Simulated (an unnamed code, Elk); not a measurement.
## What spin–orbit coupling does to the bands of ZrN

```yaml
crystal:
  lattice:
    - [0.00000, 2.28423, 2.28423]
    - [2.28423, 0.00000, 2.28423]
    - [2.28423, 2.28423, 0.00000]
  atoms:
    - { symbol: Zr, position: [0.00000, 0.00000, 0.00000] }
    - { symbol: N, position: [0.50000, 0.50000, 0.50000] }
```

Atom numbers follow the list: Zr1, N2.

The cell is COD entry 4303945, as deposited and not checked against the literature; nothing was relaxed.

Spin polarisation is left out, and whether a magnetic state lies lower isn't shown here.

All numbers are computed: DFT, PBE, all-electron APW+lo, Dirac cores, scalar-relativistic bands (Elk 11.2.3 with local patches); DFT, PBE, all-electron APW+lo, Dirac cores, scalar-relativistic bands with second-variational spin-orbit coupling (Elk 11.2.3 with local patches).

Settings: a Γ-centred 10×10×10 k mesh, Fermi–Dirac smearing of 0.0136 eV, R·Kmax = 8 on the mean sphere radius, lmax = 10, no spin polarisation; the unnamed code's LAPW agrees with Elk's plain run of this crystal in finding no gap (where the two part, Elk's levels and gaps are left out).

Levels between -8 and 5 eV, each run counted from its own valence-band top where it has a gap, else its Fermi level. Scalar levels are listed once for both spins; with the coupling every spinor state is counted. Levels near the edges of the range can cross them.

Task: At Γ (0.000, 0.000, 0.000) the scalar-relativistic levels are -2.72 (×3), -0.45 (×3), 1.59 (×2), 2.93. What are they with spin–orbit coupling?

Result: -2.77 (×2), -2.70 (×4), -0.48 (×4), -0.40 (×2), 1.59 (×4), 2.93 (×2).

Task: At X (0.500, 0.000, 0.500) the scalar-relativistic levels are -4.62, -3.57, -3.22 (×2), 3.43, 4.61 (×2). What are they with spin–orbit coupling?

Result: -4.62 (×2), -3.58 (×2), -3.27 (×2), -3.16 (×2), 3.42 (×2), 4.55 (×2), 4.65 (×2).

Task: At L (0.500, 0.500, 0.500) the scalar-relativistic levels are -7.77, -5.80 (×2), 3.03, 3.11 (×2), 4.85. What are they with spin–orbit coupling?

Result: -7.77 (×2), -5.81 (×2), -5.80 (×2), 3.01 (×2), 3.09 (×2), 3.14 (×2), 4.85 (×2).

Wall times with 2 atoms in the input: unnamed code, 12 s on one thread (processor not recorded). Each time covers all that its run computed. Some hosts were shared, and the unnamed code was a development build.
